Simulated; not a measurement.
The system is SrMn2P2.

```
Sr Mn P
1.0
     3.85173    0.00000    0.00000
    -1.92586    3.33569    0.00000
     0.00000    0.00000    7.12575
Sr Mn P
1 2 2
Direct
  0.00000 0.00000 0.00000
  0.33333 0.66667 0.61223
  0.66667 0.33333 0.38777
  0.33333 0.66667 0.29406
  0.66667 0.33333 0.70594
```

The cell is a database's computed one.

* Program: an electronic-structure code
* Task: relaxation of cell and atoms
* Functional: PBE
* Dispersion: D4
* Potentials or basis: built-in PAW
* Cutoff: 420 eV (not typed: the program's choice for these potentials)
* k mesh: 8 × 8 × 4
* Occupations: fermi-dirac, width 0.05 eV
* Spin: collinear spin, ferromagnetic start
* Starting moments: [0.0, 4.0, 4.0, 0.0, 0.0] μB

At the start: volume 18.31 Å³/atom.

**Question.** Where does the relaxation end?

**Answer.** It ends after 5 steps and the volume is 17.62 Å³/atom (-3.8 %); space group P-3m1 (No. 164, to 0.05 Å); moment 3.84 μB per cell.

The path:
| step | energy change (eV) | largest force (eV/Å) | volume (Å³) |
| --- | --- | --- | --- |
| 1 | 0.0000 | 0.0909 | 91.55 |
| 2 | -0.0256 | 0.2351 | 88.43 |
| 3 | -0.0357 | 0.0285 | 88.13 |
| 4 | -0.0358 | 0.0030 | 88.08 |
| 5 | -0.0353 | 0.0031 | 88.08 |

Final structure:
```cif
data_structure
_symmetry_space_group_name_H-M 'P 1'
_symmetry_Int_Tables_number 1
_cell_length_a 3.7916
_cell_length_b 3.7916
_cell_length_c 7.0743
_cell_angle_alpha 90.000
_cell_angle_beta 90.000
_cell_angle_gamma 120.000
_cell_volume 88.08
loop_
_atom_site_label
_atom_site_type_symbol
_atom_site_fract_x
_atom_site_fract_y
_atom_site_fract_z
_atom_site_occupancy
Sr1 Sr 0.00000 0.00000 0.00000 1
Mn1 Mn 0.33333 0.66667 0.61103 1
Mn2 Mn 0.66667 0.33333 0.38897 1
P1 P 0.33333 0.66667 0.29308 1
P2 P 0.66667 0.33333 0.70692 1
```

Caveat: the plane-wave basis is chosen anew once the cell has moved, so the energies of steps on either side of that aren't comparable; only a ferromagnetic start was run, and an antiferromagnetic order may lie lower in energy.

Run time: the PBE+D4 cell relaxation behind this (5 atoms in its input) needed 42 s (wall time) on 2 threads of Arm Neoverse V1, with a peak memory of 0.44 GiB. The command was `dft run input.yaml --threads 2 --pin off --max-ram 5120MiB --backend cpu --events-out ev --progress --plain --runs-dir out`. The host was shared with other jobs. The program was a development build.
